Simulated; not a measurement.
Here is a calculation.

input.yaml

```yaml
crystal:
  lattice:
    - [3.639, 0.0, 0.0]
    - [-1.8195, 3.1514664444, 0.0]
    - [0.0, 0.0, 5.868]
  atoms:
    - { symbol: Sn, position: [0.0, 0.0, 0.0] }
    - { symbol: S, position: [0.6666666667, 0.3333333333, 0.75] }
    - { symbol: S, position: [0.3333333333, 0.6666666667, 0.25] }
hamiltonian:
  xc: lda
  pseudopotentials: { kind: paw }
kpoints:
  mp_grid: { grid: [8, 8, 5] }
  band_path:
    path:
      - [[0.0, 0.0, 0.0], [0.5, 0.0, 0.0], [0.3333333333, 0.3333333333, 0.0], [0.0, 0.0, 0.0], [0.0, 0.0, 0.5], [0.5, 0.0, 0.5], [0.3333333333, 0.3333333333, 0.5], [0.0, 0.0, 0.5]]
      - [[0.5, 0.0, 0.5], [0.5, 0.0, 0.0]]
      - [[0.3333333333, 0.3333333333, 0.0], [0.3333333333, 0.3333333333, 0.5]]
    npoints: 14
scf:
  occupations: { method: fermi_dirac, width: 0.05 }
  n_extra_bands: 7
output:
  forces: true
  stress: true
  eigenvalues: true
  fatbands: false
  write_density: true
  write_potential: true
  elf: true
  volumetric_format: npy
```

Potentials or basis: built-in PAW.

Command:

```bash
$ dft run input.yaml --threads 2 --pin off --max-ram 5632MiB --backend cpu --events-out ev --progress --plain --runs-dir out
```

Predict the pressure.

-0.7 GPa.

Predict the band gap along the path.

1.23 eV, indirect (least direct gap 1.72 eV).

What does it give for the band gap on the k mesh?

1.28 eV, indirect (least direct gap 1.72 eV).

Forces in eV/Å, atoms in the order of the input:
```
Sn   0.000  0.000  0.000
S    0.000  0.000 -0.002
S    0.000  0.000  0.002
```

Caveat: spin-orbit coupling is left out, which moves the levels of the heavy elements; the PAW data sets come from PBE, with cores solved anew for the run's functional, which leaves a small shift of forces and pressure.

The LDA band structure behind this (3 atoms in its input) took 8.6 s on 2 threads of Intel Xeon at 2.5 GHz (Skylake/Cascade Lake), with a peak memory of 0.38 GiB. The host was shared, so the time is rough. The program was a development build.
